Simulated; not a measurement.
Sensitivity of the gradients in AlHO2 to the input

Cell: a structure deposited in the COD, atoms as given.

Space group Pnma (No. 62); a = 9.3900, b = 2.8330, c = 4.3740 Å.

```csv
site,Wyckoff,site symmetry,x,y,z
Al,4c,.m.,0.8558,0.2500,0.0452
H,4c,.m.,0.1000,0.2500,0.4000
O9,4c,.m.,0.1994,0.2500,0.7104
O13,4c,.m.,0.0536,0.2500,0.1990
```

One atom of each set is listed.

Reference run. The numbers come from a DFT calculation (PBE, plane waves and PAW (field gradients read without the response of the frozen cores, which leaves them typically 4 to 6 % off), scalar-relativistic, 420 eV cutoff, Γ-centred 3×8×6 k-points, Fermi–Dirac smearing 0.02 eV).

Question: The input is changed as follows: `kpoints.mp_grid.shift`: not typed → [0.5, 0.5, 0.5]; `scf.mixing.algorithm`: not typed → msr1; `scf.mixing.beta`: not typed → 0.5; `scf.mixing.ndim`: not typed → 4. What happens to V_zz (10²¹ V/m²) and η?

Answer: 

| site | V_zz reference | η reference | V_zz changed | η changed |
| --- | --- | --- | --- | --- |
| Al | 0.80 | 0.91 | 0.80 | 0.91 |
| H | 3.21 | 0.03 | 3.21 | 0.03 |
| O9 | -3.29 | 0.43 | -3.29 | 0.42 |
| O13 | 8.34 | 0.09 | 8.34 | 0.09 |

No V_zz moves by more than 0.01. SCF iterations: 6 and 7.

On the reference run: At this cell the PBE pressure is 10 GPa, so with PBE the cell would grow if it were relaxed. The entry's cell may itself be off. The largest force is 1.2 eV/Å, so the atoms aren't at the calculated equilibrium and relaxing them would move these values.

Time and hardware: of two timed runs behind this (inputs of 16 atoms), the shorter needed 11 s of wall time and the longer 17 s, on one thread of Intel Xeon Platinum 8259CL (Skylake/Cascade Lake). Launch command: `dft run input.yaml --threads 1 --pin off --max-ram 3072MiB --backend cpu --events-out ev --progress --plain --runs-dir out`. The hosts were shared, so the times are rough. The program was a development build.
